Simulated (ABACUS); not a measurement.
# ZnCdSeS (P3m1) in ABACUS: reference runs

How does ZnCdSeS come out in PBEsol? The cell is run as given.

All numbers are computed with ABACUS 3.10.1; they aren't measurements. Logs are shortened: lines on timing, memory, paths and dates and some standing lists are left out, and cuts for length are marked.

## Step 1: The structure

The structure is trigonal, space group P3m1 (No. 156). Conventional cell: a = 4.108 Å, b = 4.108 Å, c = 6.828 Å, α = 90.00°, β = 90.00°, γ = 120.00°. Around Cd (site symmetry 3m) lie 1 S at 2.56 Å and 3 Se at 2.62 Å. Se (site symmetry 3m) is surrounded by 1 Zn at 2.49 Å and 3 Cd at 2.62 Å. Zn (site symmetry 3m) is surrounded by 3 S at 2.46 Å and 1 Se at 2.49 Å. S (site symmetry 3m) has 3 Zn at 2.46 Å and 1 Cd at 2.56 Å as nearest neighbours.

The cell comes from a database or a generator and needn't be the stable form of this composition.

## Step 2: Single point, PBEsol

Input file INPUT:

```
INPUT_PARAMETERS
suffix              ZnCdSeS
calculation         scf
basis_type          pw
pseudo_dir          ./
symmetry            1
dft_functional      pbesol
ecutwfc             103
pseudo_rcut         7
nspin               1
nbands              38
ks_solver           dav
smearing_method     fd
smearing_sigma      0.00367493
scf_thr             1e-08
scf_nmax            100
mixing_type         broyden
mixing_beta         0.7
cal_force           1
cal_stress          1
kpar                4
```

Input file STRU:

```
ATOMIC_SPECIES
Cd 112.4140 Cd.upf
Se 78.9710 Se.upf
Zn 65.3800 Zn.upf
S 32.0600 S.upf

LATTICE_CONSTANT
1.8897261246

LATTICE_VECTORS
4.1075228786 0.0000000000 0.0000000000
-2.0537614393 3.5572191595 0.0000000000
0.0000000000 0.0000000000 6.8276490000

ATOMIC_POSITIONS
Direct

Cd
0.0
1
0.0000000000 0.0000000000 0.5169700000 1 1 1

Se
0.0
1
0.3333333333 0.6666666667 0.3535650000 1 1 1

Zn
0.0
1
0.3333333333 0.6666666667 0.9895030000 1 1 1

S
0.0
1
0.0000000000 0.0000000000 0.8919620000 1 1 1
```

Input file KPT:

```
K_POINTS
0
Gamma
8 8 4 0 0 0
```

Potentials or basis: PseudoDojo NC SR 0.4.1 PBEsol standard, plane waves.

On the command line:

```bash
$ OMP_NUM_THREADS=1 mpirun -np 4 abacus > log
```

running log:

```text
ABACUS v3.10.1

               Atomic-orbital Based Ab-initio Computation at UStc

 ------------------------------------------------------------------------------------

 READING GENERAL INFORMATION
                           global_out_dir = OUT.ZnCdSeS/
                           global_in_card = INPUT
                               pseudo_dir = ./
                              orbital_dir =
                                    DSIZE = 4
                                    GSIZE = 1

 READING UNITCELL INFORMATION
                                    ntype = 4
                  lattice constant (Bohr) = 1.88973
              lattice constant (Angstrom) = 1

 READING ATOM TYPE 1
                               atom label = Cd
                      L=0, number of zeta = 1
                      L=1, number of zeta = 1
                      L=2, number of zeta = 1
             number of atom for this type = 1

 READING ATOM TYPE 2
                               atom label = Se
                      L=0, number of zeta = 1
                      L=1, number of zeta = 1
                      L=2, number of zeta = 1
             number of atom for this type = 1

 READING ATOM TYPE 3
                               atom label = Zn
                      L=0, number of zeta = 1
                      L=1, number of zeta = 1
                      L=2, number of zeta = 1
             number of atom for this type = 1

 READING ATOM TYPE 4
                               atom label = S
                      L=0, number of zeta = 1
                      L=1, number of zeta = 1
                      L=2, number of zeta = 1
             number of atom for this type = 1

                        TOTAL ATOM NUMBER = 4
DIRECT COORDINATES
    atom                   x                   y                   z     mag                  vx                  vy                  vz
taud_Cd1            0.0000000000        0.0000000000        0.5169700000  0.0000        0.0000000000        0.0000000000        0.0000000000
taud_Se1            0.3333333333        0.6666666667        0.3535650000  0.0000        0.0000000000        0.0000000000        0.0000000000
taud_Zn1            0.3333333333        0.6666666667        0.9895030000  0.0000        0.0000000000        0.0000000000        0.0000000000
taud_S1            0.0000000000        0.0000000000        0.8919620000  0.0000        0.0000000000        0.0000000000        0.0000000000

                          Volume (Bohr^3) = 673.222
                             Volume (A^3) = 99.7611

 Lattice vectors: (Cartesian coordinate: in unit of a_0)
             +4.10752                  +0                  +0
             -2.05376            +3.55722                  +0
                   +0                  +0            +6.82765
 Reciprocal vectors: (Cartesian coordinate: in unit of 2 pi/a_0)
            +0.243456           +0.140559                  -0
                   -0           +0.281118                  -0
                   +0                  -0           +0.146463
 The esolver type has been set to : ksdft_pw

                PAO radial cut off (Bohr) = 7

 Read in pseudopotential file is Cd.upf
                     pseudopotential type = NC
          exchange-correlation functional = PBESOL
                 nonlocal core correction = 1
                        valence electrons = 20
                                     lmax = 2
                           number of zeta = 4
                     number of projectors = 6
                           L of projector = 0
[... 5 lines left out ...]
                PAO radial cut off (Bohr) = 7

 Read in pseudopotential file is Se.upf
                     pseudopotential type = NC
          exchange-correlation functional = PBESOL
                 nonlocal core correction = 1
                        valence electrons = 16
                                     lmax = 2
                           number of zeta = 3
                     number of projectors = 6
                           L of projector = 0
[... 5 lines left out ...]
                PAO radial cut off (Bohr) = 7

 Read in pseudopotential file is Zn.upf
                     pseudopotential type = NC
          exchange-correlation functional = PBESOL
                 nonlocal core correction = 1
                        valence electrons = 20
                                     lmax = 2
                           number of zeta = 4
                     number of projectors = 6
                           L of projector = 0
[... 5 lines left out ...]
                PAO radial cut off (Bohr) = 7

 Read in pseudopotential file is S.upf
                     pseudopotential type = NC
          exchange-correlation functional = PBESOL
                 nonlocal core correction = 1
                        valence electrons = 6
                                     lmax = 2
                           number of zeta = 2
                     number of projectors = 6
                           L of projector = 0
                           L of projector = 0
                           L of projector = 1
                           L of projector = 1
                           L of projector = 2
                           L of projector = 2
     initial pseudo atomic orbital number = 33

 SETUP THE ELECTRONS NUMBER
            electron number of element Cd = 20
      total electron number of element Cd = 20
[... 110 lines left out ...]
K-POINTS REDUCTION ACCORDING TO SYMMETRY
     IBZ    DIRECT_X    DIRECT_Y    DIRECT_Z  WEIGHT  ibz2bz
       1  0.00000000  0.00000000  0.00000000  0.0039       0
       2 -0.12500000  0.12500000  0.00000000  0.0234       1
       3 -0.25000000  0.25000000  0.00000000  0.0234       2
       4 -0.37500000  0.37500000  0.00000000  0.0234       3
       5  0.50000000  0.50000000  0.00000000  0.0117       4
       6 -0.12500000  0.25000000  0.00000000  0.0234       9
[... 22 lines left out ...]
      29 -0.37500000  0.37500000  0.50000000  0.0234     131
      30  0.50000000  0.50000000  0.50000000  0.0117     132
[... 5 further k points ...]

                               nkstot now = 35
[... K-POINTS DIRECT COORDINATES: 35 rows ...]

           k-point number in this process = 9
       minimum distributed K point number = 8
[... stars of the k points ...]

[... K-POINTS CARTESIAN COORDINATES: 9 rows ...]

[... K-POINTS DIRECT COORDINATES: 9 rows ...]

 SETUP PLANE WAVES FOR WAVE FUNCTIONS
     energy cutoff for wavefunc (unit:Ry) = 103
              fft grid for wave functions = [ 54, 54, 90 ]
                    number of plane waves = 15099
                         number of sticks = 499

 PARALLEL PW FOR WAVE FUNCTIONS
     PROC   COLUMNS(POT)             PW
        1            499          15099
 --------------- sum -------------------
        1            499          15099

 SETUP NONLOCAL PSEUDOPOTENTIALS IN PLANE WAVE BASIS
 Cd non-local projectors:
 projector 1 L=0
 projector 2 L=0
 projector 3 L=1
 projector 4 L=1
 projector 5 L=2
 projector 6 L=2
 Se non-local projectors:
 projector 1 L=0
 projector 2 L=0
 projector 3 L=1
 projector 4 L=1
 projector 5 L=2
 projector 6 L=2
 Zn non-local projectors:
 projector 1 L=0
 projector 2 L=0
 projector 3 L=1
 projector 4 L=1
 projector 5 L=2
 projector 6 L=2
 S non-local projectors:
 projector 1 L=0
 projector 2 L=0
 projector 3 L=1
 projector 4 L=1
 projector 5 L=2
 projector 6 L=2
      TOTAL NUMBER OF NONLOCAL PROJECTORS = 72

 Init Non-Local PseudoPotential table :
 Init Non-Local-Pseudopotential done.

                                     npwx = 11935

 Make real space PAO into reciprocal space.
       max mesh points in Pseudopotential = 701
     dq(describe PAO in reciprocal space) = 0.01
                                    max q = 1222

 number of pseudo atomic orbitals for Cd is 4
WARNING: norm of atomic wavefunction # 3 of atomic type Cd is 0.999996, renormalized
WARNING: norm of atomic wavefunction # 4 of atomic type Cd is 0.997645, renormalized

 number of pseudo atomic orbitals for Se is 3
WARNING: norm of atomic wavefunction # 2 of atomic type Se is 0.999994, renormalized
WARNING: norm of atomic wavefunction # 3 of atomic type Se is 0.999458, renormalized
[... 5 lines left out ...]
 number of pseudo atomic orbitals for S is 2
WARNING: norm of atomic wavefunction # 1 of atomic type S is 0.999996, renormalized
WARNING: norm of atomic wavefunction # 2 of atomic type S is 0.999702, renormalized

 -------------------------------------------
 SELF-CONSISTENT
 -------------------------------------------
                                 init_chg = atomic

 PW ALGORITHM --------------- ION=   1  ELEC=   1--------------------------------

 Notice: Threshold on eigenvalues was too large.
 hsover_error=0.62 > DRHO=0.190299
 Origin diag ethr = 0.01
 New diag ethr = 0.000306934

 Density error is 0.19122957292
                          Error Threshold = 0.000306934404927
----------------------------------------------------------
     Energy           Rydberg                 eV
----------------------------------------------------------
 E_KohnSham     -1032.6166147126     -14049.4698095617
 E_Harris       -1037.6502621140     -14117.9560959440
 E_Fermi        0.5266088694         7.1648812414
----------------------------------------------------------
[... 87 lines left out ...]
 Density error is 7.13745138905e-10
                          Error Threshold = 2.29196887307e-11
----------------------------------------------------------
     Energy           Rydberg                 eV
----------------------------------------------------------
 E_KohnSham     -1032.6765401824     -14050.2851374071
 E_KS(sigma->0) -1032.6765371637     -14050.2850963348
 E_Harris       -1032.6764382325     -14050.2837503068
 E_band         -113.7563516749      -1547.7345664699
 E_one_elec     -771.7302124272      -10499.9282077609
 E_Hartree      395.1015460937       5375.6323154834
 E_xc           -146.7867084754      -1997.1356259309
 E_Ewald        -509.2611593359      -6928.8535370541
 E_entropy(-TS) -0.0000060375        -0.0000821446
 E_descf        0.0000000000         0.0000000000
 E_exx          0.0000000000         0.0000000000
 E_Fermi        0.5488870464         7.4679913888
----------------------------------------------------------

 charge density convergence is achieved
 final etot is -14050.285137 eV
 EFERMI = 7.4679913888 eV

 STATE ENERGY(eV) AND OCCUPATIONS    NSPIN == 1
 1/9 kpoint (Cartesian) = 0.0000 0.0000 0.0000 (11885 pws)
       1       -117.923     0.00781250
       2       -94.4117     0.00781250
       3       -72.2421     0.00781250
       4       -72.2326     0.00781250
       5       -72.2326     0.00781250
       6       -55.5130     0.00781250
[... 230 lines left out ...]
      37        13.7990    4.79267e-57
      38        14.4202    1.92522e-62

[... levels at 3 further k points ...]

------------------------------------------------------------------------------------------
 TOTAL-FORCE (eV/Angstrom)
------------------------------------------------------------------------------------------
                       Cd1         0.0000000000         0.0000000000        -0.0450325076
                       Se1         0.0000000000         0.0000000000         0.0353726109
                       Zn1         0.0000000000         0.0000000000         0.0596926390
                        S1         0.0000000000         0.0000000000        -0.0500327424
------------------------------------------------------------------------------------------

----------------------------------------------------------------
 TOTAL-STRESS (KBAR)
----------------------------------------------------------------
       -33.1478520284        -0.0000000000        -0.0000000000
         0.0000000000       -33.1478520283         0.0000000000
         0.0000000000         0.0000000000       -33.8532862484
----------------------------------------------------------------
 TOTAL-PRESSURE: -33.382997 KBAR

 --------------------------------------------
 !FINAL_ETOT_IS -14050.2851374070814927 eV
 --------------------------------------------
```

Wall time 96 s (4 MPI ranks of Intel Xeon Platinum 8559C (Emerald Rapids), shared host); peak memory 1.1 GiB.

Results:

```yaml
Free_energy: -14050.2851 eV
Pressure: -3.3 GPa
Largest_force: 0.060 eV/Å
Band_gap_on_the_k_mesh: 0.47 eV, direct
```

Forces in eV/Å, atoms in the order of the input:
```
Cd   0.000  0.000 -0.045
Se   0.000  0.000  0.035
Zn   0.000  0.000  0.060
S    0.000  0.000 -0.050
```

Levels at points of the mesh, in eV from the valence-band top:
| k point | band 28 | band 29 | band 30 | band 31 | band 32 | band 33 | band 34 | band 35 |
| --- | --- | --- | --- | --- | --- | --- | --- | --- |
| (0.00, 0.00, 0.00) | -1.38 | -0.55 | 0.00 | 0.00 | 0.47 | 2.35 | 5.57 | 5.57 |
| (0.50, 0.50, 0.00) | -3.13 | -2.38 | -1.79 | -0.80 | 2.72 | 3.35 | 4.44 | 6.04 |
| (0.00, 0.00, 0.50) | -1.27 | -1.27 | -0.14 | -0.14 | 1.79 | 2.84 | 4.89 | 5.71 |
| (0.50, 0.50, 0.50) | -2.17 | -1.84 | -1.70 | -1.10 | 2.47 | 2.79 | 4.12 | 5.13 |
